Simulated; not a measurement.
A plane-wave DFT run (scalar-relativistic PAW potentials unless the input names others): input and command.

```yaml
crystal:
  lattice:
    - [1.9899645434, 1.1489065648, 3.5172534744]
    - [-1.9899645434, 1.1489065648, 3.5172534744]
    - [0.0, -2.2978131297, 3.5172534744]
  atoms:
    - { symbol: Sb, position: [0.4972317036, 0.4972317036, 0.4972317036] }
    - { symbol: As, position: [0.0027682964, 0.0027682964, 0.0027682964] }
basis:
  ecutwfc: 420
kpoints:
  mp_grid: { grid: [12, 12, 12] }
hamiltonian:
  xc: pbe
  hubbard: { sites: [{ species: As, l: f, u_eff: 4.0 }] }
scf:
  occupations: { method: gaussian, width: 0.1 }
  max_iter: 50
output:
  forces: true
  eigenvalues: true
  stress: true
```

```bash
dft run input.yaml --threads 1 --pin off --max-ram 1331MiB --backend cpu --events-out ev --progress --plain --runs-dir out
```

Q: What is wrong with this input?

A: The program refuses it, because of a U on a shell that isn't there (hamiltonian.hubbard: not typed → {"sites": [{"species": "As", "l": "f", "u_eff": 4.0}]}). Without that key it is accepted.

Abridged log:
```
Error: inconsistent input (hamiltonian.hubbard.sites[].l, hamiltonian.hubbard.sites[].shell): the file of As doesn't list 4f, and it can't be added: PBE doesn't bind the shell 4f of the free atom, whose level lies at +1.10 eV. Type an atom or ion with it (hamiltonian.pseudopotentials.projection_atoms), take another file or name another shell
```